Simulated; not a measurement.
**GaP: Si on a P site**

The calculation used DFT PBE, scalar-relativistic, plane waves, PAW. Run with 420 eV cutoff, 2×2×2 k-mesh, shifted by half a step, Gaussian smearing of 0.01 eV, collinear spin in charge 0 alone.

Host crystal, relaxed:

```
CELL_PARAMETERS angstrom
0.00000 2.75256 2.75256
2.75256 0.00000 2.75256
2.75256 2.75256 0.00000
ATOMIC_POSITIONS crystal
Ga 0.00000 0.00000 0.00000
P 0.25000 0.25000 0.25000
```

Supercell of 32 atoms, rows in host cell vectors: 1 -3 1; -3 1 1; 1 1 -3. Atoms relax at the host's cell from a start displaced at random by 0.05 Å near the defect, so other minima may exist. The cell is small, so energies carry finite-size errors of tenths of an eV. The host's Kohn–Sham gap is 1.58 eV. Atoms are taken from and returned to the elements' standard states. Charged cells are corrected for image charges with the computed static dielectric tensor (mean 12.9) and aligned with the host's potential at far atoms (alignment terms reach 0.13 eV; the program doubts the alignment in some charges, where it is up to 0.13 eV). No band-filling term is added, and the Fermi level counts from the host's valence band top.

Defect: Si on a P site at (0.250, 0.250, 0.250) of the host cell.

**Question.** What is the formation energy of the neutral defect?

**Answer.** 2.08 eV.

**Question.** Does the neutral defect carry a moment, and how do its surroundings relax?

**Answer.** It changes the cell's moment by 0.50 μB (a fraction, from partly filled bands). The nearest neighbours before are 4 Ga at 2.38 Å; after relaxation the atoms near the site are 3 Ga at 2.40 Å, 1 Ga at 2.43 Å; the largest move is 0.03 Å.

**Question.** Charges +1, 0, -1 were computed. Which is stable where in the gap?

**Answer.** Among the charges computed the stable one is -1 at the valence band top and stays so across the gap. In charge +1, 0 the extra carrier would gain by moving to a band edge of the host, so it isn't bound in the gap. In charge +1, 0 the cell has partly filled bands: a level of the defect may be part filled, the carrier may sit in the host's bands, or levels may cross between the k points, so transitions that involve it are doubtful. Levels between neighbouring charges: (+1/0) -0.39 eV, (0/-1) -0.07 eV.

Cost: 7 of the runs behind this (inputs of 2 to 32 atoms) took 1.4 s to 13 min of wall time each (median 28 s), on 1 to 4 threads of Arm Neoverse V1 or Intel Xeon Platinum 8259CL (Skylake/Cascade Lake), where recorded. Among them: PBE single point, 14 s on 4 threads; PBE relaxation (3 runs), 98 s to 13 min each on 4 threads. Launch command of the longest: `dft run input.yaml --threads 4 --pin off --max-ram 10240MiB --backend cpu --events-out ev --progress --plain --runs-dir out`. The times give a sense of scale, and aren't a controlled comparison. Some machines were shared, and the program was a development build.
